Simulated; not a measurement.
Input and command of a plane-wave DFT calculation:

```yaml
crystal:
  lattice:
    - [2.6358877477, 1.5218305007, 4.6998802893]
    - [-2.6358877477, 1.5218305007, 4.6998802893]
    - [0.0, -3.0436610013, 4.6998802893]
  atoms:
    - { symbol: Mg, position: [0.64350245, 0.64350245, 0.64350245] }
    - { symbol: Mg, position: [0.35649755, 0.35649755, 0.35649755] }
    - { symbol: Sn, position: [0.85246849, 0.85246849, 0.85246849] }
    - { symbol: Sn, position: [0.14753151, 0.14753151, 0.14753151] }
    - { symbol: O, position: [0.24365876, 0.55183135, 0.95112903] }
    - { symbol: O, position: [0.95112903, 0.24365876, 0.55183135] }
    - { symbol: O, position: [0.44816865, 0.04887097, 0.75634124] }
    - { symbol: O, position: [0.55183135, 0.95112903, 0.24365876] }
    - { symbol: O, position: [0.04887097, 0.75634124, 0.44816865] }
    - { symbol: O, position: [0.75634124, 0.44816865, 0.04887097] }
basis:
  ecutwfc: 420
kpoints:
  mp_grid: { grid: [6, 6, 6] }
hamiltonian:
  xc: pbe
scf:
  occupations: { method: gaussian, width: 0.1 }
  lower_state_search: "off"
output:
  forces: true
  stress: true
  eigenvalues: true
```

```bash
dft run input.yaml --threads 1 --pin off --max-ram 2560MiB --backend cpu --events-out ev --progress --plain --runs-dir out
```

Processor: Arm Neoverse V2, 1 thread, on a host shared with other jobs.

Problem. How long does it run, and how much memory does it take?

Solution. About 13 s on 1 thread of Arm Neoverse V2, on a shared host, peak memory 0.47 GiB. It solves 52 bands at 40 k points (the mesh reduced by symmetry) with about 2229 plane waves, in 6 SCF iterations.
